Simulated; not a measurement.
Set up this calculation, as the native input.

- Task: single point
- Functional: PBE
- Dispersion: D3(BJ)
- Potentials or basis: built-in PAW
- Cutoff: 420 eV (not typed: the program's choice for these potentials)
- k mesh: 8 × 8 × 4
- Occupations: tetrahedron
- Spin: spin-orbit coupling, no magnetisation

HfTe2:

```xyz
3
Lattice="4.0449 0.0000 0.0000 -2.0225 3.5030 0.0000 0.0000 0.0000 7.1249" Properties=species:S:1:pos:R:3 pbc="T T T"
Hf    0.0000    0.0000    0.0000
Te    2.0225    1.1677    5.3629
Te    0.0000    2.3353    1.7620
```

The cell is a database's computed one.

The cell isn't the ideal one: volume scaled by 1.04.

These files were run (other wordings do the same):

input.yaml

```yaml
crystal:
  lattice:
    - [4.0449377581, 0.0, 0.0]
    - [-2.0224688791, 3.5030188553, 0.0]
    - [0.0, 0.0, 7.1249044107]
  atoms:
    - { symbol: Hf, position: [0.0, 0.0, 0.0] }
    - { symbol: Te, position: [0.6666666667, 0.3333333333, 0.75269935] }
    - { symbol: Te, position: [0.3333333333, 0.6666666667, 0.24730065] }
hamiltonian:
  xc: pbe
  pseudopotentials: { kind: paw_fr }
  dispersion: d3bj
magnetization:
  noncollinear: true
  spin_orbit: true
kpoints:
  mp_grid: { grid: [8, 8, 4] }
scf:
  occupations: { method: tetrahedron }
output:
  forces: true
  stress: true
  write_density: true
  write_potential: true
  elf: true
  volumetric_format: npy
```

Potentials or basis: built-in PAW.

Run with:

```console
$ dft run input.yaml --threads 2 --pin off --max-ram 5120MiB --backend cpu --events-out ev --progress --plain --runs-dir out
```

It gave:

The pressure is -3.4 GPa and the largest force is 0.183 eV/Å. The band gap on the k mesh is none (metal or under the smearing width).

Caveat: with tetrahedron occupations forces and stress needn't match the slope of the energy.

It took 34 s on 2 threads of Arm Neoverse V1 (shared host), peak memory 0.84 GiB.
